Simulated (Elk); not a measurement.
Polar Kerr spectrum of MnO2 (P-3m1)

```
Mn O
1.0
     2.85658    0.00000    0.00000
    -1.42829    2.47387    0.00000
     0.00000    0.00000    4.60137
Mn O
1 2
Direct
  0.00000 0.00000 0.50000
  0.66667 0.33333 0.29371
  0.33333 0.66667 0.70629
```

The source of the geometry is a structure from the Materials Project; atoms and cell stay fixed.

Settings: LDA, 10×10×6 k mesh, Fermi–Dirac smearing of 0.03 eV. Elk is version 11.2.3 with local patches, all-electron APW+lo. Site moments are integrated in spheres about the atoms. Seed fields start moments on Mn1↑.

Spin–orbit coupling is on, with moments along z. The ground state is converged again, to looser thresholds, on a 15×15×8 mesh, where the moments are read and the optical conductivity of independent particles is summed with a Lorentzian width of 0.5 eV. θ + iε = −σxy/(σxx √(1 + 4πiσxx/ω)) for light along z, polarised along x, and the spin magnetisation along +z, which has the majority spins' angular momentum along −z.

Site moments (μB): Mn1 2.64, O2 0.05, O3 0.05. Cell moment 3.00 μB. Orbital moments in the spheres (μB, signed like the spin moments): Mn1 -0.023, O2 +0.002, O3 +0.002.

Q: Where is the Kerr rotation largest under 7 eV, and what does the spectrum look like?

A: -0.21° at 5.0 eV.
```csv
ħω (eV),rotation θ (°),ellipticity ε (°),Re σxx (10¹⁵ s⁻¹),ω Im σxy (10³⁰ s⁻²)
0.50,-0.028,+0.012,0.60,-0.001
0.80,-0.026,+0.017,0.67,-0.002
1.10,-0.027,+0.025,0.78,-0.006
1.40,-0.031,+0.037,0.98,-0.013
1.70,-0.045,+0.047,1.34,-0.027
2.00,-0.063,+0.045,1.89,-0.045
2.29,-0.072,+0.031,2.56,-0.049
2.59,-0.062,+0.022,3.21,-0.039
2.89,-0.053,+0.026,3.77,-0.037
3.19,-0.041,+0.041,4.31,-0.053
3.49,-0.046,+0.074,4.68,-0.093
3.79,-0.081,+0.105,4.86,-0.101
4.09,-0.138,+0.109,4.91,-0.036
4.39,-0.189,+0.072,5.04,+0.103
4.69,-0.203,+0.023,5.17,+0.251
4.99,-0.208,-0.016,5.01,+0.347
5.29,-0.198,-0.064,4.75,+0.380
5.59,-0.166,-0.097,4.64,+0.360
5.89,-0.132,-0.113,4.57,+0.315
6.19,-0.098,-0.114,4.28,+0.224
6.49,-0.072,-0.099,3.93,+0.144
6.78,-0.070,-0.078,3.60,+0.116
```

Elk makes no search for lower states. An unnamed-code run of the same cell ends with similar spin moments, but no second code checked the orbital moments or the optical spectrum, which moves with the basis, the empty states and the mesh. The magnetic state is the one that this cell and start allow. It needn't be the compound's measured order, which may need a larger cell or be absent.

The Elk run behind this (3 atoms in its input, 3 SCF iterations) needed 6.5 min (wall time) on 2 threads of Arm Neoverse V2. Launch command: `OMP_NUM_THREADS=2 elk`. The host was shared, so the time is rough.
